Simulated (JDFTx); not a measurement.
# CaS (Oldhamite) (Fm-3m) in JDFTx: a series of runs, part 2 of 2

JDFTx 1.7.0 (patched build). The steps go on from the part before.

## 3. Single point, PBE0 (exact-exchange share 0.2)

The input, CaS.in:

```
lattice \
    0.0000000000     5.3724913723     5.3724913723 \
    5.3724913723     0.0000000000     5.3724913723 \
    5.3724913723     5.3724913723     0.0000000000
coords-type Cartesian
ion Ca     0.0000000000     0.0000000000     0.0000000000 1
ion S      5.3724913723     5.3724913723     5.3724913723 1

ion-species pseudo/Ca.upf
ion-species pseudo/S.upf
elec-cutoff 34 272
elec-ex-corr hyb-PBE0
exchange-parameters 0.2
kpoint-folding 2 2 2
elec-smearing Fermi 0.0018374661
elec-n-bands 14
electronic-SCF nIterations 100 energyDiffThreshold 1e-07
electronic-minimize nIterations 30 energyDiffThreshold 1e-7
converge-empty-states yes
forces-output-coords Cartesian

dump-name run.$VAR
dump End Ecomponents EigStats BandEigs Kpoints Forces Stress ElecDensity Dtot KEdensity
```

Potentials or basis: PseudoDojo-SR-PBE-0.5-standard with smoothed tails.

Started as:

```bash
$ jdftx -c 1 -i CaS.in -o CaS.out
```

The log of the run:

```text
*************** JDFTx 1.7.0 (patched build) ***************

Input parsed successfully to the following command list (including defaults):
[... the input with its defaults ...]

---------- Setting up symmetries ----------

Found 48 point-group symmetries of the bravais lattice
Found 48 space-group symmetries with basis
Applied RMS atom displacement 9.68541e-17 bohrs to make symmetries exact.

---------- Initializing the Grid ----------
R =
[            0      5.37249      5.37249  ]
[      5.37249            0      5.37249  ]
[      5.37249      5.37249            0  ]
unit cell volume = 310.14
G =
[  -0.584755   0.584755   0.584755  ]
[   0.584755  -0.584755   0.584755  ]
[   0.584755   0.584755  -0.584755  ]
Minimum fftbox size, Smin = [  60  60  60  ]
Chosen fftbox size, S = [  60  60  60  ]

---------- Initializing tighter grid for wavefunction operations ----------
R =
[            0      5.37249      5.37249  ]
[      5.37249            0      5.37249  ]
[      5.37249      5.37249            0  ]
unit cell volume = 310.14
G =
[  -0.584755   0.584755   0.584755  ]
[   0.584755  -0.584755   0.584755  ]
[   0.584755   0.584755  -0.584755  ]
Minimum fftbox size, Smin = [  40  40  40  ]
Chosen fftbox size, S = [  40  40  40  ]

---------- Exchange Correlation functional ----------
Initalized PBE GGA exchange.
Initalized PBE GGA correlation.
Will include 0.2 x exact exchange.

---------- Setting up pseudopotentials ----------
Width of ionic core gaussian charges (only for fluid interactions / plotting) set to 0

Reading pseudopotential file 'pseudo/Ca.upf':
  'Ca' pseudopotential, 'PBE' functional
  Generated using ONCVPSP code by D. R. Hamann
  10 valence electrons, 3 orbitals, 6 projectors, 1001 radial grid points, with lMax = 2
    3S    l: 0   occupation:  2.0   eigenvalue: -1.730591
    3P    l: 1   occupation:  6.0   eigenvalue: -1.029278
    4S    l: 0   occupation:  2.0   eigenvalue: -0.138412
  Core radius for overlap checks: 1.78 bohrs.

Reading pseudopotential file 'pseudo/S.upf':
  'S' pseudopotential, 'PBE' functional
  Generated using ONCVPSP code by D. R. Hamann
  6 valence electrons, 2 orbitals, 6 projectors, 1001 radial grid points, with lMax = 2
    3S    l: 0   occupation:  2.0   eigenvalue: -0.634163
    3P    l: 1   occupation:  4.0   eigenvalue: -0.257567
  Core radius for overlap checks: 1.43 bohrs.

Initialized 2 species with 2 total atoms.

Folded 1 k-points by 2x2x2 to 8 k-points.

---------- Setting up k-points, bands, fillings ----------
Reduced to 3 k-points under symmetry.
Computing the number of bands and number of electrons
Calculating initial fillings.
nElectrons:  16.000000   nBands: 14   nStates: 3

----- Setting up reduced wavefunction bases (one per k-point) -----
average nbasis = 2938.125 , ideal nbasis = 2936.767

----- Initializing Supercell corresponding to k-point mesh -----
Lattice vector linear combinations in supercell:
[   2   0   0  ]
[   0   2   0  ]
[   0   0   2  ]
Supercell lattice vectors:
[  0  10.745  10.745  ]
[  10.745  0  10.745  ]
[  10.745  10.745  0  ]

-------- Setting up exchange kernel --------
Creating Wigner-Seitz truncated kernel on k-point supercell with sample count [  84 84 84 ]
Constructing Wigner-Seitz cell: 12 faces (12 quadrilaterals, 0 hexagons)
Gaussian width for range separation: 0.800581 bohrs.
FFT grid for long-range part: [ 84 84 84 ].
Planning fourier transform ... Done.
Computing truncated long-range part in real space ... Done.
Adding short-range part in reciprocal space ... Done.
Splitting supercell kernel to unit-cell with k-points ... Done.

---------- Setting up exact exchange ----------
Optimizing transforms to minimize k-point pairs ... done (1360 steps).
Reduced 64 k-pairs to 38 under symmetries.
Transforms per reduced k-pair: 1 min, 8 max, 4.2 mean.

---------- Setting up ewald sum ----------
Optimum gaussian width for ewald sums = 2.440093 bohr.
Real space sum over 1331 unit cells with max indices [  5  5  5  ]
Reciprocal space sum over 2197 terms with max indices [  6  6  6  ]

---------- Allocating electronic variables ----------
Initializing wave functions:  linear combination of atomic orbitals
Note: number of bands (14) exceeds available atomic orbitals (9)
Initializing semi-local functional for LCAO:
Initalized PBE GGA exchange.
Initalized PBE GGA correlation.
Ca pseudo-atom occupations:   s ( 2 2 )  p ( 6 )
S pseudo-atom occupations:   s ( 2 )  p ( 4 )
	FillingsUpdate:  mu: +0.388414515  nElectrons: 16.000000
LCAOMinimize: Iter:   0  F: -47.6498848306258651  |grad|_K:  1.323e-02  alpha:  1.000e+00
	FillingsUpdate:  mu: +0.351435939  nElectrons: 16.000000
LCAOMinimize: Iter:   1  F: -47.6845066826180428  |grad|_K:  1.861e-04  alpha:  6.227e-01  linmin: -4.373e-01  cgtest:  9.190e-01
LCAOMinimize: Encountered beta<0, resetting CG.
[... 4 lines of inner loops ...]
LCAOMinimize: Encountered beta<0, resetting CG.
	FillingsUpdate:  mu: +0.351063786  nElectrons: 16.000000
LCAOMinimize: Iter:   4  F: -47.6845130642157002  |grad|_K:  2.540e-08  alpha:  6.941e-01  linmin:  3.707e-02  cgtest: -1.410e-01
LCAOMinimize: Converged (|Delta F|<1.000000e-06 for 2 iters).

-------- Electronic minimization -----------
Will mix electronic density at each iteration.
Constructing ACE exchange operator ... done.

	FillingsUpdate:  mu: +0.351063786  nElectrons: 16.000000
	FillingsUpdate:  mu: +0.300000000  nElectrons: 16.000000
SCF: Cycle:  0   F: -47.197085949855079   dF: -7.825e-02   |Residual|: 1.011e-01   |deigs|: 1.522e-01
	FillingsUpdate:  mu: +0.289193633  nElectrons: 16.000000
SCF: Cycle:  1   F: -47.212681653612108   dF: -1.560e-02   |Residual|: 3.724e-02   |deigs|: 3.751e-02
	FillingsUpdate:  mu: +0.286441079  nElectrons: 16.000000
SCF: Cycle:  2   F: -47.213737961832685   dF: -1.056e-03   |Residual|: 9.976e-03   |deigs|: 1.655e-02
	FillingsUpdate:  mu: +0.285584886  nElectrons: 16.000000
SCF: Cycle:  3   F: -47.214387984699087   dF: -6.500e-04   |Residual|: 3.642e-03   |deigs|: 3.987e-03
	FillingsUpdate:  mu: +0.285647793  nElectrons: 16.000000
SCF: Cycle:  4   F: -47.214319970954335   dF: +6.801e-05   |Residual|: 9.710e-04   |deigs|: 1.783e-03
	FillingsUpdate:  mu: +0.285751303  nElectrons: 16.000000
SCF: Cycle:  5   F: -47.214336638233171   dF: -1.667e-05   |Residual|: 4.628e-04   |deigs|: 7.917e-04
	FillingsUpdate:  mu: +0.285654443  nElectrons: 16.000000
SCF: Cycle:  6   F: -47.214388809020107   dF: -5.217e-05   |Residual|: 1.282e-04   |deigs|: 6.370e-04
	FillingsUpdate:  mu: +0.285624908  nElectrons: 16.000000
SCF: Cycle:  7   F: -47.214401886407970   dF: -1.308e-05   |Residual|: 9.957e-05   |deigs|: 1.974e-04
	FillingsUpdate:  mu: +0.285626267  nElectrons: 16.000000
SCF: Cycle:  8   F: -47.214407905042485   dF: -6.019e-06   |Residual|: 2.451e-05   |deigs|: 1.610e-04
	FillingsUpdate:  mu: +0.285616835  nElectrons: 16.000000
SCF: Cycle:  9   F: -47.214412409230377   dF: -4.504e-06   |Residual|: 1.693e-05   |deigs|: 1.415e-04
	FillingsUpdate:  mu: +0.285611487  nElectrons: 16.000000
SCF: Cycle: 10   F: -47.214416321852653   dF: -3.913e-06   |Residual|: 2.628e-05   |deigs|: 1.269e-04
	FillingsUpdate:  mu: +0.285609600  nElectrons: 16.000000
SCF: Cycle: 11   F: -47.214418413738017   dF: -2.092e-06   |Residual|: 2.733e-05   |deigs|: 1.206e-04
	FillingsUpdate:  mu: +0.285613962  nElectrons: 16.000000
SCF: Cycle: 12   F: -47.214420126494794   dF: -1.713e-06   |Residual|: 2.041e-05   |deigs|: 1.285e-04
	FillingsUpdate:  mu: +0.285614544  nElectrons: 16.000000
[... 143 lines left out ...]
	FillingsUpdate:  mu: +0.274247069  nElectrons: 16.000000
SCF: Cycle:  0   F: -47.216640407628304   dF: +1.866e-08   |Residual|: 5.107e-08   |deigs|: 4.655e-06
	FillingsUpdate:  mu: +0.274247079  nElectrons: 16.000000
SCF: Cycle:  1   F: -47.216640404999779   dF: +2.629e-09   |Residual|: 1.229e-07   |deigs|: 3.066e-06
	FillingsUpdate:  mu: +0.274247044  nElectrons: 16.000000
[... 2 further cycles ...]
SCF: Cycle:  4   F: -47.216640414328054   dF: -7.239e-09   |Residual|: 1.285e-07   |deigs|: 2.443e-06
	FillingsUpdate:  mu: +0.274247073  nElectrons: 16.000000
SCF: Cycle:  5   F: -47.216640414516910   dF: -1.889e-10   |Residual|: 1.373e-07   |deigs|: 2.149e-06
SCF: Converged (|Delta E|<1.000000e-07 for 2 iters).

	FillingsUpdate:  mu: +0.274247073  nElectrons: 16.000000
VxxLoop: Iter:  8   F: -47.216640414516910   dF: +1.177e-08
Setting wave functions to eigenvectors of Hamiltonian
Converging empty states (this may take a while):
EmptyStates: None of the convergence criteria satisfied.
|deigs|: 2.363e-03
Computing exact exchange ... done.

# Stress tensor in Cartesian coordinates [Eh/a0^3]:
[ -0.000117547            0            0  ]
[            0 -0.000117547            0  ]
[            0            0 -0.000117547  ]

# Ionic positions in cartesian coordinates:
ion Ca   0.000000000000000  -0.000000000000000  -0.000000000000000 1
ion S   5.372491372300000   5.372491372299999   5.372491372299999 1

# Forces in Cartesian coordinates:
force Ca  -0.000000000000000  -0.000000000000000   0.000000000000000 1
force S   0.000000000000000  -0.000000000000000  -0.000000000000000 1

# Energy components:
   Eewald =      -35.1005304610780584
       EH =        9.3931598025070304
     Eloc =      -35.5366390118111397
      Enl =        4.7470321775593582
      Exc =       -8.6037252832978837
 Exc_core =        2.0705709507320753
      EXX =       -1.3919480162519529
       KE =       17.2054394271236717
-------------------------------------
     Etot =      -47.2166404145169096
       TS =        0.0000000000000001
-------------------------------------
        F =      -47.2166404145169096

IonicMinimize: Iter:   0  F: -47.216640414516910  |grad|_K:        nan
IonicMinimize: None of the convergence criteria satisfied after 0 iterations.

#--- Lowdin population analysis ---
# oxidation-state Ca +1.623
# oxidation-state S -1.405

Dumping 'run.eigStats' ...
	eMin: -1.335887 at state 0 ( [ +0.000000 +0.000000 +0.000000 ] spin 0 )
	HOMO: +0.200407 at state 0 ( [ +0.000000 +0.000000 +0.000000 ] spin 0 )
	mu  : +0.274247
	LUMO: +0.336134 at state 2 ( [ +0.000000 +0.500000 +0.500000 ] spin 0 )
	eMax: +0.569988 at state 1 ( [ +0.000000 +0.000000 +0.500000 ] spin 0 )
	HOMO-LUMO gap: +0.135727
	Optical gap  : +0.168417 at state 2 ( [ +0.000000 +0.500000 +0.500000 ] spin 0 )
WARNING: the last solve of the electrons (or of bands or displaced states from it) ended unconverged.
Done!
[note: the Lowdin charges miss the electrons that lie outside the files' atomic orbitals]
[note: mu as printed may lie anywhere between the filled and the empty levels]
```

These settings aren't checked as converged: the numbers below hold their error.

What came out:

```
Free energy            : -1284.8302 eV
Pressure               : 3.5 GPa
Band gap on the k mesh : 3.69 eV, indirect (least direct gap 4.58 eV)
```

Caveat: the k mesh is coarse (spacing up to 0.96 Å⁻¹), so the values aren't converged, least of all with exact exchange; the empty levels aren't tightly converged; the hybrid runs on potentials with a model core; the potentials were made for another functional, which shifts forces and pressure.

## 4. Single point, PBE0 (exact-exchange share 0.25)

Edit CaS.in of step 3 so:

```diff
@@ -12,3 +12,3 @@
 elec-ex-corr hyb-PBE0
-exchange-parameters 0.2
+exchange-parameters 0.25
 kpoint-folding 2 2 2
@@ -22,2 +22,2 @@
 dump-name run.$VAR
-dump End Ecomponents EigStats BandEigs Kpoints Forces Stress ElecDensity Dtot KEdensity
+dump End Ecomponents EigStats BandEigs Kpoints Forces Stress
```

Started as:

```bash
$ jdftx -c 1 -i CaS.in -o CaS.out
```

These settings aren't checked as converged: the numbers below hold their error.

Results:

- Free energy: -1284.3344 eV
- Pressure: 3.4 GPa
- Band gap on the k mesh: 4.08 eV, indirect (least direct gap 4.98 eV)

Caveat: the k mesh is coarse (spacing up to 0.96 Å⁻¹), so the values aren't converged, least of all with exact exchange; the empty levels aren't tightly converged; the hybrid runs on potentials with a model core; the potentials were made for another functional, which shifts forces and pressure.

## 5. Single point, PBE0 (exact-exchange share 0.3)

Edit CaS.in of step 4 so:

```diff
@@ -12,3 +12,3 @@
 elec-ex-corr hyb-PBE0
-exchange-parameters 0.25
+exchange-parameters 0.3
 kpoint-folding 2 2 2
@@ -22,2 +22,2 @@
 dump-name run.$VAR
-dump End Ecomponents EigStats BandEigs Kpoints Forces Stress
+dump End Ecomponents EigStats BandEigs Kpoints Forces Stress ElecDensity Dtot KEdensity
```

Started as:

```bash
$ jdftx -c 1 -i CaS.in -o CaS.out
```

These settings aren't checked as converged: the numbers below hold their error.

What came out:

- Free energy: -1283.8430 eV
- Pressure: 3.3 GPa
- Band gap on the k mesh: 4.47 eV, indirect (least direct gap 5.38 eV)

Caveat: the k mesh is coarse (spacing up to 0.96 Å⁻¹), so the values aren't converged, least of all with exact exchange; the hybrid runs on potentials with a model core; the potentials were made for another functional, which shifts forces and pressure.

## 6. Single point, PBE0 (exact-exchange share 0.4)

Edit CaS.in of step 5 so:

```diff
@@ -12,3 +12,3 @@
 elec-ex-corr hyb-PBE0
-exchange-parameters 0.3
+exchange-parameters 0.4
 kpoint-folding 2 2 2
```

Potentials or basis: PseudoDojo-SR-PBE-0.5-standard with smoothed tails.

Started as:

```bash
$ jdftx -c 1 -i CaS.in -o CaS.out
```

The log of the run:

```text
*************** JDFTx 1.7.0 (patched build) ***************

Input parsed successfully to the following command list (including defaults):
[... the input with its defaults ...]

---------- Setting up symmetries ----------

Found 48 point-group symmetries of the bravais lattice
Found 48 space-group symmetries with basis
Applied RMS atom displacement 9.68541e-17 bohrs to make symmetries exact.

---------- Initializing the Grid ----------
R =
[            0      5.37249      5.37249  ]
[      5.37249            0      5.37249  ]
[      5.37249      5.37249            0  ]
unit cell volume = 310.14
G =
[  -0.584755   0.584755   0.584755  ]
[   0.584755  -0.584755   0.584755  ]
[   0.584755   0.584755  -0.584755  ]
Minimum fftbox size, Smin = [  60  60  60  ]
Chosen fftbox size, S = [  60  60  60  ]

---------- Initializing tighter grid for wavefunction operations ----------
R =
[            0      5.37249      5.37249  ]
[      5.37249            0      5.37249  ]
[... 296 lines left out ...]
[ -0.000104521            0            0  ]
[            0 -0.000104521            0  ]
[            0            0 -0.000104521  ]

# Ionic positions in cartesian coordinates:
ion Ca   0.000000000000000  -0.000000000000000  -0.000000000000000 1
ion S   5.372491372300000   5.372491372299999   5.372491372299999 1

# Forces in Cartesian coordinates:
force Ca  -0.000000000000000  -0.000000000000000  -0.000000000000000 1
force S  -0.000000000000000   0.000000000000000  -0.000000000000000 1

# Energy components:
   Eewald =      -35.1005304610780584
       EH =        9.3309927426332173
     Eloc =      -35.3709387486444129
      Enl =        4.6982494499051217
      Exc =       -6.6387618895885554
 Exc_core =        1.5788215224642073
      EXX =       -2.7837556064854030
       KE =       17.1411906501332219
-------------------------------------
     Etot =      -47.1447323406606671
       TS =        0.0000000000000001
-------------------------------------
        F =      -47.1447323406606671

IonicMinimize: Iter:   0  F: -47.144732340660667  |grad|_K:        nan
IonicMinimize: None of the convergence criteria satisfied after 0 iterations.

#--- Lowdin population analysis ---
# oxidation-state Ca +1.627
# oxidation-state S -1.426

Dumping 'run.eigStats' ...
	eMin: -1.449665 at state 0 ( [ +0.000000 +0.000000 +0.000000 ] spin 0 )
	HOMO: +0.167002 at state 0 ( [ +0.000000 +0.000000 +0.000000 ] spin 0 )
	mu  : +0.297958
	LUMO: +0.359845 at state 2 ( [ +0.000000 +0.500000 +0.500000 ] spin 0 )
	eMax: +0.607045 at state 1 ( [ +0.000000 +0.000000 +0.500000 ] spin 0 )
	HOMO-LUMO gap: +0.192842
	Optical gap  : +0.227362 at state 2 ( [ +0.000000 +0.500000 +0.500000 ] spin 0 )
Done!
[note: the Lowdin charges miss the electrons that lie outside the files' atomic orbitals]
[note: mu as printed may lie anywhere between the filled and the empty levels]
```

The run converged, but some of its settings lie outside the range that counts as converged, so its numbers aren't taken as properties of the crystal.

Results:

```
Free energy            : -1282.8735 eV
Pressure               : 3.1 GPa
Band gap on the k mesh : 5.25 eV, indirect (least direct gap 6.19 eV)
```

Caveat: the k mesh is coarse (spacing up to 0.96 Å⁻¹), so the values aren't converged, least of all with exact exchange; the hybrid runs on potentials with a model core; the potentials were made for another functional, which shifts forces and pressure.
